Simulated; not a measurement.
EuRhGe3

Computed with an electronic-structure code (plane waves, PAW, 420 eV cutoff): PBE+U (U_eff = 6 eV on Eu 4f), scalar-relativistic, collinear spin, 8×8×8 k-mesh, Gaussian smearing of 0.05 eV; PAW files: the program's generated set soft_2.

```xyz
5
Lattice="-2.2316 2.2316 5.0980 2.2316 -2.2316 5.0980 2.2316 2.2316 -5.0980" Properties=species:S:1:pos:R:3 pbc="T T T"
Eu    0.0000    0.0000   -0.0019
Ge    2.2316    0.0000    2.4999
Ge    0.0000    2.2316    2.4999
Ge    0.0000    0.0000    5.9800
Rh    0.0000    0.0000    3.5594
```

The chain of runs began from a structure of the Materials Project database, expanded in volume; all values here are this work's own. Such entries can be computed or ordered models and not known phases.

Magnetic state: ferromagnetic, site spin moments Eu 6.91 μB.

The run above is the reference. The same cell was run again with other input settings; several of them aren't fit for production, so the rows show the settings' effect and aren't properties of the material.

| keys changed | outcome | ΔE (meV/atom) | P (GPa) | gap on the mesh (eV) | cell moment (μB) | largest force component (eV/Å) | SCF iterations | rough core-seconds | new warnings |
| --- | --- | --- | --- | --- | --- | --- | --- | --- | --- |
| none (reference) | converged | 0.0 | 0.0 | metal | 6.97 | 0.002 | – | – | – |
| scf.mixing.preconditioner: "local_kerker" | converged | 0.0 | 0.0 | metal | 6.97 | 0.002 | 16 | 180 | – |

ΔE is the energy with the smearing extrapolated to zero. It is left out where the change alters the Hamiltonian or the spin treatment. The varied runs start from atomic densities (corrected by the program's trained start where that serves), with the default search for lower states unless a row changes it, while the reference went on from a saved state, so a magnet may end in another state whatever the setting.

What happens with these changes: basis.ecutwfc: 420 → "200 eV"; basis.ecutrho_ratio: 4 → 9; basis.xc_grid: 2?

outcome converged, ΔE (meV/atom) 9265.7, P (GPa) 1.2, gap on the mesh (eV) metal, cell moment (μB) 7.05, largest force component (eV/Å) 0.813, SCF iterations 15, rough core-seconds 70, new warnings cutoff below recommended.

What happens with these changes: hamiltonian.dispersion: "d3bj"?

outcome converged, P (GPa) -3.2, gap on the mesh (eV) metal, cell moment (μB) 6.97, largest force component (eV/Å) 0.005, SCF iterations 17, rough core-seconds 170.

The pair part of a dispersion correction pulls inward (a three-body part mostly pushes out), and in metals and ionic crystals with large ions it often overbinds.

3 further runs (cut off, refused for memory, with changed atoms or starts, or in doubt) are left out.

Of the reference: Spin–orbit coupling, which matters for such heavy elements, is left out. The run wasn't fully tested for a lower electronic state. Site moments are of spin, integrated over atomic spheres. No antiparallel order was tried.

Hardware used for the timed runs behind this: 4 threads of Arm Neoverse V2. The hosts were shared with other jobs. The program was a development build.
